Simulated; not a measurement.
LaS:

```
La S
1.0
     0.00000    2.92700    2.92700
     2.92700    0.00000    2.92700
     2.92700    2.92700    0.00000
La S
1 1
Cartesian
  0.0000 0.0000 0.0000
  2.9270 2.9270 2.9270
```

Base run:

- Program: an electronic-structure code
- Functional: PBEsol
- Potentials or basis: all-electron PAW datasets made for the crystal
- Cutoff: 280 eV (chosen from the basis error)
- k mesh: 6 × 6 × 6
- Occupations: fermi-dirac, width 0.05 eV
- Spin: no spin polarisation

Its results: band gap on the k mesh none (metal or under the smearing width); pressure -2.2 GPa.

Problem. The run is repeated on the same cell with these changes: functional from PBEsol to HSE06; cutoff from 280 eV (chosen from the basis error) to 310 eV (chosen from the basis error). What comes out?

Solution. Band gap on the k mesh none (metal or under the smearing width); pressure 0.1 GPa.

Caveats: the k mesh is thin for a metal, which can move the energy by tens of meV per atom; the program warned that the printed levels may be off, so bands, gaps and densities of states are rough (some runs).

Wall times with 2 atoms in the input: PBEsol single point, 1.6 s; HSE06 single point, 69 s. They ran on 2 threads of Intel Xeon 6975P-C (Granite Rapids). This isn't a like-for-like benchmark. The hosts were shared, so the times are rough. The program was a development build.
